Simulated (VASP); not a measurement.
The system is Li2FeS2.

```
CELL_PARAMETERS angstrom
3.80559 0.00000 0.00000
-1.90279 3.29573 0.00000
0.00000 0.00000 6.08492
ATOMIC_POSITIONS crystal
Fe 0.00000 0.00000 0.00000
S 0.66667 0.33333 0.22407
S 0.33333 0.66667 0.77593
Li 0.66667 0.33333 0.64084
Li 0.33333 0.66667 0.35916
```

The cell comes from a database or a generator and needn't be the stable form of this composition.

- Program: VASP 6.6.1
- Task: relaxation of cell and atoms
- Functional: revPBE
- Dispersion: D4
- Potentials or basis: VASP PAW PBE potentials, release 64 (Fe, S, Li_sv)
- Cutoff: 600 eV
- k mesh: 6 × 6 × 4
- Occupations: fermi-dirac, width 0.05 eV
- Spin: collinear spin, ferromagnetic start
- Starting moments: [3.0, 0.0, 0.0, 0.0, 0.0] μB

At the start: pressure -2.3 GPa; volume 15.26 Å³/atom.

**Question.** How do energy, volume and symmetry change on relaxing?

**Answer.** Over 9 steps the energy falls by 5.0 meV/atom and the volume is 14.65 Å³/atom (-4.0 %); space group P-3m1 (No. 164, to 0.05 Å); moment 4.00 μB per cell.

The path:
| step | energy change (eV) | largest force (eV/Å) | pressure (GPa) | volume (Å³) |
| --- | --- | --- | --- | --- |
| 1 | 0.0000 | 0.0480 | -2.27 | 76.32 |
| 2 | -0.0209 | 0.0857 | -0.41 | 73.96 |
| 3 | -0.0217 | 0.0950 | 0.04 | 73.44 |
| 4 | -0.0231 | 0.0729 | 0.02 | 73.38 |
| 5 | -0.0242 | 0.0521 | 0.01 | 73.30 |
| 6 | -0.0243 | 0.0445 | 0.00 | 73.27 |
| 7 | -0.0247 | 0.0290 | 0.01 | 73.25 |
| 8 | -0.0249 | 0.0028 | 0.02 | 73.20 |
| 9 | -0.0250 | 0.0024 | 0.00 | 73.25 |

Final structure:
```
CELL_PARAMETERS angstrom
3.74717 0.00000 0.00000
-1.87359 3.24515 0.00000
0.00000 0.00000 6.02355
ATOMIC_POSITIONS crystal
Fe 0.00000 0.00000 0.00000
S 0.66667 0.33333 0.22627
S 0.33333 0.66667 0.77373
Li 0.66667 0.33333 0.63594
Li 0.33333 0.66667 0.36407
```

Caveat: the cutoff is under 1.25 times the usual one of these potentials, so pressure, stress and relaxed cells hold a basis-set (Pulay) error; the PAW data sets were made with another functional, which shifts forces and pressure a little; a cell with one magnetic atom can't hold antiferromagnetic order, which such compounds often take; pairwise dispersion overbinds metals, which lowers pressure and volume.

Cost: the revPBE+D4 cell relaxation behind this (5 atoms in its input) needed 12 min (wall time) on one MPI rank of Intel Xeon Platinum 8488C (Sapphire Rapids). Command: `mpirun -np 1 vasp_std > vasp.out`. The host was shared with other jobs.
